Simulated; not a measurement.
Bi2TeSe2 (Skippenite), 5 atoms in the cell. The structure is trigonal, space group R-3m (No. 166). Conventional cell: a = 4.183 Å, b = 4.183 Å, c = 29.137 Å, α = 90.00°, β = 90.00°, γ = 120.00°. Bi (site symmetry 3m) has 3 Se at 2.93 Å and 3 Te at 3.06 Å as nearest neighbours. Te (site symmetry -3m) has 6 Bi at 3.06 Å as nearest neighbours. Around Se (site symmetry 3m) lie 3 Bi at 2.93 Å. 

```yaml
Program: an electronic-structure code
Task: single point
Functional: PBE
Potentials_or_basis: built-in PAW
Cutoff: "420 eV (not typed: the program's choice for these potentials)"
k_mesh: 7 × 7 × 7
Occupations: gaussian, width 0.014 eV
Spin: no spin polarisation
```

Potentials or basis: built-in PAW.

Command:

```console
$ dft run input.yaml --threads 2 --pin off --max-ram 5632MiB --backend cpu --events-out ev --progress --plain --runs-dir out
```

Hardware: 2 threads of Arm Neoverse V1 (shared host).

Problem. Estimate the wall time of this run.

Solution. Run time: 10 s on 2 threads of Arm Neoverse V1 (shared host), peak memory 0.57 GiB. Counts: scf iterations 7, plane waves 2835, k points 44, bands 47.
